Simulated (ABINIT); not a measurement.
**TaN: single point with PBEsol**

The system is TaN.

```
Ta N
1.0
     0.00000    2.21132    2.21132
     2.21132    0.00000    2.21132
     2.21132    2.21132    0.00000
Ta N
1 1
Direct
  0.50000 0.50000 0.50000
  0.00000 0.00000 0.00000
```

The cell comes from a database or a generator and needn't be the stable form of this composition.

| Quantity | Value |
| --- | --- |
| Program | ABINIT 10.8.3 (patched build) |
| Task | single point |
| Functional | PBEsol |
| Potentials or basis | JTH PAW PBE v2.0 |
| Cutoff | 680 eV |
| k mesh | 13 × 13 × 13 |
| Occupations | fermi-dirac, width 0.05 eV |
| Spin | no spin polarisation |

```
Band gap on the k mesh                                : none (metal or under the smearing width)
Valence electrons inside the program's atomic spheres : Ta 10.72; N 2.53
```

Levels at points of the mesh, in eV from the Fermi level:
```
           k point  band 7  band 8  band 9  band 10  band 11  band 12
(0.00, 0.00, 0.00)   -3.79   -3.79   -2.12    -2.12    -2.12    -0.01
```

Wall time 2.4 min on 1 thread of Intel(R) Xeon(R) Platinum 8259CL CPU @ 2.50GHz (Skylake/Cascade Lake) (shared host), peak memory 0.14 GiB.

Spin-orbit coupling is left out, which matters for the levels of Ta.
